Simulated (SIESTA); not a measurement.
Crystal: LaN.

```xyz
4
Lattice="4.4585 0.0000 0.0000 0.0000 4.4585 0.0000 0.0000 0.0000 3.7561" Properties=species:S:1:pos:R:3 pbc="T T T"
La    0.0000    2.2292    2.7739
La    2.2292    0.0000    0.9822
N     0.0000    0.0000    0.0000
N     2.2292    2.2292    0.0000
```

The cell comes from a database or a generator and needn't be the stable form of this composition.

Base run:

| Property | Result |
| --- | --- |
| Program | SIESTA 5.4.2 |
| Functional | PBE |
| Potentials or basis | PseudoDojo 0.4 standard (PBE files) |
| Basis | DZP (energy shift 0.003 Ry; two zetas on semicore shells) |
| Grid cutoff | 800 Ry |
| Energy shift | 0.003 Ry |
| k mesh | 6 × 6 × 7 |
| Occupations | fermi-dirac, width 0.05 eV |
| Spin | no spin polarisation |

Its results: band gap on the k mesh 1.14 eV, indirect (least direct gap 1.36 eV); pressure 7.8 GPa; largest force 0.714 eV/Å.

Task: The run is repeated on the same cell with these changes: functional from PBE to PBEsol; potentials or basis from PseudoDojo 0.4 standard (PBE files) to PseudoDojo 0.4 standard (PBEsol files). What comes out?

Result: Band gap on the k mesh 1.08 eV, indirect (least direct gap 1.30 eV); pressure 3.7 GPa; largest force 0.572 eV/Å.

Caveats: spin-orbit coupling is left out, which moves the levels of the heavy elements; an odd mesh through Γ misses points on the zone boundary, where band edges often lie; the basis of atomic orbitals isn't converged, which shifts pressures, moduli and gaps.

Wall times with 4 atoms in the input: PBE single point, 2.6 min on one thread of Arm Neoverse V1; PBEsol single point, 4.7 min on one thread of AMD EPYC 7R43 (Zen 3). Launch command: `siesta LaN.fdf > LaN.out 2>&1`. This isn't a like-for-like benchmark. The hosts were shared with other jobs, which can slow a run.
